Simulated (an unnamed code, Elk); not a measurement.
**Nb: Fourier components of the all-electron density**

```
Nb
1.0
    -1.66395    1.66395    1.66395
     1.66395   -1.66395    1.66395
     1.66395    1.66395   -1.66395
Nb
1
Cartesian
  0.0000 0.0000 0.0000
```

The cell is COD entry 4111969, as deposited and not checked against the literature; nothing was relaxed. It differs from other determinations.

All numbers below come from DFT, PBE, all-electron APW+lo, Dirac cores, scalar-relativistic bands (Elk 11.2.3 with local patches).

The runs use a Γ-centred 14×14×14 k mesh, Fermi–Dirac smearing of 0.0544 eV, R·Kmax = 8 on the mean sphere radius, lmax = 10, no spin polarisation; the unnamed code's LAPW agrees with Elk's plain run of this crystal in finding no gap (where the two part, Elk's levels and gaps are left out).

|F| is in electrons for the cell listed above (1 atom), for atoms at rest (no thermal factor, no anomalous dispersion); h k l refer to that cell's reciprocal vectors, one member of each set of equal d and |F|.

```csv
h k l,count,d (Å),sin θ/λ (1/Å),F modulus (e)
1 0 0,12,2.3532,0.212,31.43
1 -1 1,6,1.6639,0.300,?
1 -2 0,24,1.3586,0.368,?
0 2 0,12,1.1766,0.425,23.42
2 -1 1,24,1.0524,0.475,21.98
1 1 1,8,0.9607,0.520,20.91
0 2 -3,48,0.8894,0.562,?
2 -2 -2,6,0.8320,0.601,19.08
0 0 3,12,0.7844,0.637,18.41
2 2 -3,24,0.7844,0.637,18.38
1 -1 3,24,0.7441,0.672,17.74
1 -4 2,24,0.7095,0.705,17.17
```

Question: Fill in the row 1 -2 0.

Answer: |F| = 25.25 e.

Question: Fill in the row 1 -1 1.

Answer: |F| = 27.66 e.

Question: Fill in the row 0 2 -3.

Answer: |F| = 19.95 e.

Question: What is F(000)?

Answer: The number of electrons in the cell, 41.

Wall time of the runs: unnamed code, 8.2 s. They ran on one thread (processor not recorded). The unnamed code was a development build.
